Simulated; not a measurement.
Working through an equation of state with a fit of TePdSe, space group P3m1

With the program's Python interface.

Typed at the interpreter:
```pycon
>>> import warnings
>>> import dft as az
>>> import numpy as np
>>> SMEARING = "gaussian"
>>> FUNCTIONAL = "pbesol"
>>> CUTOFF = 500
>>> KGRID = (9, 9, 6)
>>> VECTORS = np.array([
...     [3.927442, 0.0, 0.0],
...     [-1.963721, 3.401265, 0.0],
...     [0.0, 0.0, 5.028894],
... ])
>>> SITES = [
...     ("Te", (0.0, 0.0, 0.730549)),
...     ("Pd", (1 / 3, 2 / 3, 0.008911)),
...     ("Se", (2 / 3, 1 / 3, 0.260541)),
... ]
>>> def on_lattice(cell):
...     crystal = az.Crystal(lattice=az.Lattice.of(cell))
...     for symbol, position in SITES:
...         crystal = crystal.atom(symbol, position)
...     return crystal
...
>>> warnings.simplefilter("ignore", az.DeckWarning)
>>> # uniform scaling of the cell
>>> volumes, energies = [], []
>>> for scale in np.linspace(0.95, 1.07, 5):
...     cell = VECTORS * scale ** (1 / 3)
...     model = (
...         on_lattice(cell).calculation()
...         .occupations(SMEARING, width=100 * az.meV)
...         .functional(FUNCTIONAL)
...         .basis(CUTOFF)
...         .kpoints(*KGRID)
...     )
...     report = model.run(threads=1).report
...     volumes.append(abs(np.linalg.det(cell)) / len(SITES))
...     energies.append(report["free_energy_ev"] / len(SITES))
...     print(f"V = {volumes[-1]:8.4f} A^3/atom  F = {energies[-1]:.5f} eV/atom")
...
V =  21.2728 A^3/atom  F = -6411.14296 eV/atom
V =  21.9446 A^3/atom  F = -6411.14489 eV/atom
V =  22.6164 A^3/atom  F = -6411.13407 eV/atom
V =  23.2881 A^3/atom  F = -6411.11268 eV/atom
V =  23.9599 A^3/atom  F = -6411.08252 eV/atom
>>> # third-order Birch-Murnaghan: a cubic in V^(-2/3)
>>> x = np.array(volumes) ** (-2 / 3)
>>> poly = np.polynomial.Polynomial.fit(x, energies, 3).convert()
>>> roots = poly.deriv().roots()
>>> x0 = min((r.real for r in roots if abs(r.imag) < 1e-9 and poly.deriv(2)(r.real) > 0), key=lambda r: abs(r - x.mean()))
>>> v0 = x0 ** -1.5
>>> b0 = 4 / 9 * poly.deriv(2)(x0) * v0 ** (-7 / 3) * 160.21766
>>> b1 = 4 + 2 / 3 * x0 * poly.deriv(3)(x0) / poly.deriv(2)(x0)
>>> print(f"V0 = {v0:.4f} A^3/atom, B0 = {b0:.1f} GPa, dB/dP = {b1:.2f}")
V0 = 21.6975 A^3/atom, B0 = 104.9 GPa, dB/dP = 5.02
```

A third-order Birch-Murnaghan fit through the 5 points has its minimum at 21.70 Å³ an atom, 3.1 % below the typed cell, with a bulk modulus of 105 GPa and dB/dP = 5.0. From that minimum the energy rises by 2.8 meV an atom on the compressed side and 63.3 meV on the expanded side. The window is off centre, so dB/dP is rough.

Reading the output:
- Absolute energies stand on the zero of these potentials, so only differences at equal settings mean something.
- Shape and fractional positions are held along the curve, so the bulk modulus is an upper value where they are free to relax, by a factor of two or more in layered or hydrogen-bonded cells.
- The mesh is modest for a metal, so energies can be off by several to tens of meV an atom and pressures by half a GPa or more; differences at equal mesh fare better.
- The structure comes from a database of computed cells and needn't be a stable or known phase.
- Run time: 63 s on 1 thread of Arm Neoverse V1 (shared host), peak memory 0.48 GiB.
